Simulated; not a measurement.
**CdAg2GeS4 — electric field gradients**

The cell is a computed structure from the Materials Project (it need not be an observed phase).

```cif
data_CdAg2GeS4
_symmetry_space_group_name_H-M 'Pmn2_1'
_symmetry_Int_Tables_number 31
_cell_length_a 7.7880
_cell_length_b 7.0445
_cell_length_c 6.6362
_cell_angle_alpha 90.000
_cell_angle_beta 90.000
_cell_angle_gamma 90.000
loop_
_atom_site_label
_atom_site_type_symbol
_atom_site_symmetry_multiplicity
_atom_site_Wyckoff_symbol
_atom_site_fract_x
_atom_site_fract_y
_atom_site_fract_z
Cd Cd 2 a 0.0000 0.1445 0.0158
Ag Ag 4 b 0.2430 0.3238 0.4947
Ge Ge 2 a 0.5000 0.1737 0.0121
S9 S 2 a 0.0000 0.8199 0.1766
S10 S 4 b 0.7685 0.6663 0.6191
S11 S 2 a 0.0000 0.1212 0.6310
```

One atom of each set is listed.

Computed with an electronic-structure code: DFT, r2SCAN, plane waves and PAW, scalar-relativistic, 500 eV cutoff, Γ-centred 4×4×4 k-points, Fermi–Dirac smearing 0.02 eV.

V_zz is the principal component of the electric field gradient with the largest magnitude, η = (V_xx − V_yy)/V_zz and C_Q = eQV_zz/h.

Ge-73: I = 9/2, Q = -196.0 mb; ³³S: I = 3/2, Q = -69.40 mb. Nuclear quadrupole moments: year-2017 set (Pyykkö).

| site | atoms | first shell | V_zz (10²¹ V/m²) | η | C_Q (MHz) |
| --- | --- | --- | --- | --- | --- |
| Cd | 2 | 4 S at 2.52–2.57 Å | 2.76 | 0.25 | – |
| Ag | 4 | 4 S at 2.50–2.55 Å | 4.29 | 0.94 | – |
| Ge | 2 | 4 S at 2.22–2.24 Å | 0.65 | 0.65 | -3.10 |
| S9 | 2 | 1 Ge at 2.23 Å, 1 Cd at 2.52 Å, 2 Ag at 2.55 Å | 13.80 | 0.39 | -23.2 |
| S10 | 4 | 1 Ge at 2.24 Å, 2 Ag at 2.50–2.55 Å, 1 Cd at 2.57 Å | 11.83 | 0.28 | -19.9 |
| S11 | 2 | 1 Ge at 2.22 Å, 2 Ag at 2.54 Å, 1 Cd at 2.56 Å | 12.99 | 0.57 | -21.8 |

At S9, S10 and S11 V_zz points along its shortest bond, to Ge (within 5°) in each case.

Cd, Ag have no stable isotope with a ground-state quadrupole moment in the table, so no C_Q is given.

Without spin–orbit coupling (the program notes it for Ag and Cd) the gradients can shift by some per cent, and by up to a factor of two, as the program warns. Where η is near 1 the sign of V_zz means little.

Timing: the run behind this (16 atoms in its input) needed 4.6 min of wall time on one thread of Arm Neoverse V2. The command was `dft run input.yaml --threads 1 --pin off --max-ram 2560MiB --backend cpu --events-out ev --progress --plain --runs-dir out`. The host was shared, so the time is rough. The program was a development build.
